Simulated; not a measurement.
Method: DFT PBE, scalar-relativistic, plane waves, PAW. All cells share a 420 eV cutoff and Γ-centred k meshes spaced at most about 0.3 Å⁻¹ (about 0.25 or finer for metals, 2π included). No spin polarisation.

All energies are static (0 K, no zero-point motion).

Task: Which of these relaxed structures of In3SbTe2 is the lowest in energy?
A.

```
CELL_PARAMETERS angstrom
7.18897 0.00000 0.00000
-3.59449 6.22583 0.00000
0.00000 0.00000 4.52422
ATOMIC_POSITIONS crystal
In 0.50000 0.00000 0.50000
In 0.00000 0.50000 0.50000
In 0.50000 0.50000 0.50000
Sb 0.00000 0.00000 0.50000
Te 0.33333 0.66667 0.00000
Te 0.66667 0.33333 0.00000
```

B.

```
CELL_PARAMETERS angstrom
-2.20890 3.10242 6.60927
2.20890 -3.10242 6.60927
2.20890 3.10242 -6.60927
ATOMIC_POSITIONS crystal
In 0.00000 0.00000 0.00000
In 0.65928 0.65928 0.00000
In 0.34072 0.34072 0.00000
Sb 0.50000 0.00000 0.50000
Te 0.17218 0.67218 0.50000
Te 0.82782 0.32782 0.50000
```

C.

```
CELL_PARAMETERS angstrom
6.06808 0.00000 0.00000
-3.03404 5.25511 0.00000
0.00000 0.00000 6.06245
ATOMIC_POSITIONS crystal
In 0.50000 0.00000 0.83863
In 0.00000 0.50000 0.83863
In 0.50000 0.50000 0.83863
Sb 0.00000 0.00000 0.23356
Te 0.33333 0.66667 0.30807
Te 0.66667 0.33333 0.30807
```

Result: B. The next of these, A, lies 0.33 eV/atom higher. Forms: B Immm; A P6/mmm; C P6mm. Counting Sb or Te atoms around In (for each partner element, those within 1.25 times its shortest distance or 1.15 times the sum of covalent radii, where it is the nearest in units of that sum or under 1.3; a plus sign parts groups by distance over the sum of covalent radii; the shortest distance is added where it exceeds 1.18 times the sum of covalent radii): B has In 6; A has In 4+2; C has In 4 from 3.3 Å. Origin: A and C, invented; B, reached from a Materials Project cell.

These runs have no spin–orbit coupling, which can matter for Sb and Te. Cells relaxed within their symmetry can be saddle points. Some candidate types were left out of the draw beforehand, so a known form may be missing.
